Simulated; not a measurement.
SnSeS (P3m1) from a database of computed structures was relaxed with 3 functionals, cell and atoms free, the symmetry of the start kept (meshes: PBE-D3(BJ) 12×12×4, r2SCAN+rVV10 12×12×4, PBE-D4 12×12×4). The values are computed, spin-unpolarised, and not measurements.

The PBE-D3(BJ) result:
```
Sn Se S
1.0
     3.75352    0.00000    0.00000
    -1.87676    3.25064    0.00000
     0.00000    0.00000    5.91223
Sn Se S
1 1 1
Direct
  0.33333 0.66667 0.00819
  0.00000 0.00000 0.73600
  0.66667 0.33333 0.25581
```

Space group P3m1 (No. 156), trigonal; conventional cell a = 3.754 Å, c = 5.912 Å, 24.05 Å³ an atom. Sn has 3 S at 2.62 Å and 3 Se at 2.70 Å; Se has 3 Sn at 2.70 Å; S has 3 Sn at 2.62 Å.

**Question.** What lattice does PBE-D4 give?

**Answer.** a = 3.752 Å, c = 5.903 Å; the volume differs by -0.2 % from PBE-D3(BJ)'s. Around Sn lie 3 S at 2.61 Å and 3 Se at 2.70 Å; around Se lie 3 Sn at 2.70 Å; around S lie 3 Sn at 2.61 Å.

**Question.** How does the cell change with r2SCAN+rVV10?

**Answer.** a = 3.744 Å, c = 6.097 Å; the volume differs by +2.6 % from PBE-D3(BJ)'s. Sn has 3 S at 2.60 Å and 3 Se at 2.68 Å; Se has 3 Sn at 2.68 Å; S has 3 Sn at 2.60 Å.

Wall-clock times with 3 atoms in the input: PBE band structure, 11 s; PBE-D4 relaxation, 25 s; PBE-D3(BJ) relaxation, 45 s; r2SCAN+rVV10 relaxation, 91 s. They ran on 2 threads of Arm Neoverse V1. This isn't a like-for-like benchmark. The hosts were shared, so the times are rough. The program was a development build.
